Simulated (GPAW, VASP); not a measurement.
This is a calculation of ZrO2 for VASP 6.6.1. Measurements of this composition are mostly on another form, of space group No. 14.

The input INCAR:

```
PREC = Accurate
ENCUT = 520
EDIFF = 1E-7
ISMEAR = -1
SIGMA = 0.05
LREAL = F
LASPH = T
NELM = 100
ALGO = Normal
ISIF = 2
LWAVE = F
LCHARG = F
LMAXMIX = 4
LDAU = T
LDAUTYPE = 2
LDAUL = 2 -1
LDAUU = 5 0
LDAUJ = 0 0
LDAUPRINT = 1
GGA = PE
```

KPOINTS

```
Automatic mesh
0
Gamma
  4 4 4
```

The input POSCAR:

```
ZrO2
1.0
    5.2600000000      0.0000000000      0.0000000000
    0.0000000000      5.0680000000      0.0000000000
    0.0000000000      0.0000000000      5.0770000000
Zr O
4 8
Direct
    0.5300000000      0.7330000000      0.2500000000
    0.4700000000      0.2670000000      0.7500000000
    0.0300000000      0.2670000000      0.2500000000
    0.9700000000      0.7330000000      0.7500000000
    0.7290000000      0.4630000000      0.5000000000
    0.2710000000      0.5370000000      0.0000000000
    0.2290000000      0.5370000000      0.5000000000
    0.7710000000      0.4630000000      0.0000000000
    0.8610000000      0.9320000000      0.3940000000
    0.1390000000      0.0680000000      0.8940000000
    0.3610000000      0.0680000000      0.3940000000
    0.6390000000      0.9320000000      0.8940000000
```

Potentials or basis: VASP PAW PBE potentials, release 64 (Zr_sv, O).

The run is started by

```sh
$ cat potpaw_PBE.64/Zr_sv/POTCAR potpaw_PBE.64/O/POTCAR > POTCAR
$ mpirun -np 1 vasp_std > vasp.out
```

Task: Translate it to GPAW 26.7.0 (ASE script). Potentials or basis there: GPAW PAW data sets (gpaw-data 1.2.1), cutoff 800 eV.

Result: As run (cutoffs and basis follow the program's own potentials, and thresholds, step limits or extra output files can differ):

Contents of run.py:

```python
from ase.dft.bandgap import bandgap
from ase.io import read, write
from ase.units import GPa
from gpaw import GPAW, PW

atoms = read('ZrO2.xyz')

calc = GPAW(mode=PW(800),
            xc='PBE',
            kpts={'size': (4, 4, 4), 'gamma': True},
            occupations={'name': 'fermi-dirac', 'width': 0.05},
            setups={'Zr': ':d,5.0'},
            nbands=82,
            convergence={'density': 1e-05, 'energy': 1e-05},
            maxiter=150,
            txt='gpaw.txt')
atoms.calc = calc
energy = atoms.get_potential_energy()
forces = atoms.get_forces()
stress = atoms.get_stress()
calc.write('gs.gpw')
write('result.traj', atoms)
print(f'Energy: {energy:.6f} eV')
print('Forces (eV/A):')
print(forces.round(4))
print('Stress (GPa):', (stress / GPa).round(3))
print('Fermi level:', round(calc.get_fermi_level(), 4), 'eV')
print(f'Gap: {bandgap(calc)[0]:.4f} eV, direct: {bandgap(calc, direct=True)[0]:.4f} eV')
```

The input ZrO2.xyz:

```xyz
12
Lattice="5.2600000000 0.0000000000 0.0000000000 0.0000000000 5.0680000000 0.0000000000 0.0000000000 0.0000000000 5.0770000000" Properties=species:S:1:pos:R:3 pbc="T T T"
Zr     2.7878000000      3.7148440000      1.2692500000
Zr     2.4722000000      1.3531560000      3.8077500000
Zr     0.1578000000      1.3531560000      1.2692500000
Zr     5.1022000000      3.7148440000      3.8077500000
O      3.8345400000      2.3464840000      2.5385000000
O      1.4254600000      2.7215160000      0.0000000000
O      1.2045400000      2.7215160000      2.5385000000
O      4.0554600000      2.3464840000      0.0000000000
O      4.5288600000      4.7233760000      2.0003380000
O      0.7311400000      0.3446240000      4.5388380000
O      1.8988600000      0.3446240000      2.0003380000
O      3.3611400000      4.7233760000      4.5388380000
```

Potentials or basis: GPAW PAW data sets (gpaw-data 1.2.1), pw.

Command:

```sh
$ OMP_NUM_THREADS=1 python run.py
```

Both were run:

|  | VASP | GPAW |
| --- | --- | --- |
| Pressure | 18.6 GPa | 15.6 GPa |
| Largest force | 0.468 eV/Å | 0.472 eV/Å |

The two runs disagree by more than potentials and bases usually give (in gap, levels, pressure or energy); the cause wasn't traced.

The cell lies far from this level's equilibrium.

How U acts hangs on each program's projectors.

Pressure is positive in compression.

Wall times: PBE+U single point in GPAW, 7.2 min on one thread of Arm Neoverse V2. The hosts were shared, so the times are rough.
